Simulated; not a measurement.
Runs of the program on TiS. The structure is hexagonal, space group P-6m2 (No. 187). The conventional cell has a = 3.267 Å, b = 3.267 Å, c = 3.217 Å, α = 90.00°, β = 90.00°, γ = 120.00°. Around Ti (site symmetry -6m2) lie 6 S at 2.48 Å. S (site symmetry -6m2) is surrounded by 6 Ti at 2.48 Å. The cell comes from a database or a generator and needn't be the stable form of this composition.

```csv
task,level,potentials or basis,spin,U,cell,k mesh,cutoff (eV),smearing,hubbard projectors,double counting,other keys,gap on the mesh (eV),pressure (GPa),largest force (eV/Å)
atomic charges,BLYP+D3(BJ),built-in PAW,off,-,as given,9 × 9 × 8,420,methfessel-paxton 0.15 eV,-,-,-,none,-5.8,-
atomic charges,PBE+D4,built-in PAW,"collinear, random start",-,cell strained at random at fixed volume,7 × 7 × 6,420,tetrahedron,-,-,accuracy = high; scf.initial_density.chi_scale = 0; …,none,-3.1,0.15
density of states,PBEsol+D3(BJ),JTH PAW,off,-,as given,9 × 9 × 8,1230,gaussian 0.05 eV,-,-,-,none,-10.7,-
single point,PBE+D4+U,built-in PAW,off,Ti d U = 8 eV,cell strained at random at fixed volume,7 × 7 × 6,420,cold 0.05 eV,all-electron-ortho-atomic,fll (the default),-,none,15.0,0.56
relaxation of the atoms,PBE+D4,PseudoDojo standard (PBE files),off,-,"atoms relaxed from: atoms moved at random, drawn with an rms of 0.02 Å",7 × 7 × 6,1143,methfessel-paxton 0.1 eV,-,-,-,none,-3.7,-
single point,LDA+U,JTH PAW LDA,off,Ti d U = 4.0 eV,as given,9 × 9 × 8,1230,cold 0.05 eV,ortho-atomic (the default),fll,scf.n_extra_bands = 1,none,(a),-
```

Problem. Fill in the values left out.

Solution. (a) -3.3.

Caveats: pairwise dispersion overbinds metals, which lowers pressure and volume (some runs); U without spin polarisation on a metal has little footing (some runs); the PAW data sets come from PBE, with cores solved anew for the run's functional, which leaves a small shift of forces and pressure (some runs); with tetrahedron occupations forces and stress needn't match the slope of the energy (some runs); the starting moments weren't kept (some runs); the thresholds are loose for stress (some runs).

A gap of «none» marks a metal or a gap under the smearing width.

Timing: 6 timed runs behind this (inputs of 2 atoms) took 12 to 71 s of wall time each (median 27 s), on one thread of Arm Neoverse V2. For example: LDA+U single point, 14 s; PBE+D4+U single point, 29 s; PBE+D4 relaxation, 71 s. Launch command: `dft run input.yaml --threads 1 --pin off --max-ram 2560MiB --backend cpu --events-out ev --progress --plain --runs-dir out`. The times give a sense of scale, and aren't a controlled comparison. The hosts were shared, and the program was a development build.
